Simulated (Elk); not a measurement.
**Momentum density of MgSe (Fm-3m)**

```
Mg Se
1.0
     0.00000    2.72550    2.72550
     2.72550    0.00000    2.72550
     2.72550    2.72550    0.00000
Mg Se
1 1
Direct
  0.00000 0.00000 0.00000
  0.50000 0.50000 0.50000
```

The conventional cell has a = 5.451 Å, b = 5.451 Å, c = 5.451 Å, α = 90.00°, β = 90.00°, γ = 90.00°. Around Mg (atom 1) lie 6 Se at 2.73 Å. Se (atom 2) has 6 Mg at 2.73 Å as nearest neighbours.

Computed, not measured; unless marked otherwise by PBEsol, all-electron APW+lo in Elk 11.2.3 with local patches, scalar-relativistic. k mesh 8×8×8, Fermi-Dirac smearing of 0.027 eV, RKmax 7.5. Cell and positions are as listed in the database, not relaxed.

The momentum density of the 26 electrons in bands (cores left out) is summed up to 8 bohr⁻¹ and integrated over planes: J(p) = ∬ ρ(p) d²p⊥, in electrons a cell per bohr⁻¹, impulse approximation, no correlation correction.

What are the directional profiles (Cartesian directions)?

```csv
p (bohr⁻¹),J[100],J[110],J[111]
0.00,8.015,8.166,8.137
0.25,7.843,7.875,7.851
0.50,6.795,6.617,6.818
0.75,5.040,5.219,4.990
1.00,3.506,3.399,3.444
1.25,2.740,2.703,2.721
1.50,2.350,2.371,2.371
1.75,2.092,2.106,2.102
2.00,1.860,1.868,1.868
2.25,1.650,1.659,1.658
2.50,1.461,1.469,1.466
2.75,1.300,1.286,1.290
3.00,1.142,1.126,1.126
3.25,0.981,0.985,0.982
3.50,0.843,0.854,0.854
3.75,0.732,0.736,0.738
4.00,0.639,0.636,0.636
```

How many electrons have |p| along the first direction under 4 bohr⁻¹, and how large is the anisotropy?

Twice the area under J[100] is 22.33 (the cutoff trims the planes, and the coarse grid in p adds an error of a per cent or so) of 26; the rest lies at higher momentum, in the tails that orthogonality to the cores and any tightly bound shells give, or beyond the cutoff. Against J[100], the largest difference is J[110] − J[100] near p = 0.75, 0.179, or 2.2 % of J(0).

Caveats: an audit marked the listed cell as up to 0.3 per cent off later refinements; this read-out of Elk was held against a second program or published values on a few crystals only; momentum cutoff trims the tails of tight shells.

Time and hardware: the Elk run behind this (2 atoms in its input, one SCF iteration) took 44 s of wall time on one thread of Arm Neoverse V2. The command was `OMP_NUM_THREADS=1 elk`. The host was shared with other jobs, which can slow a run.
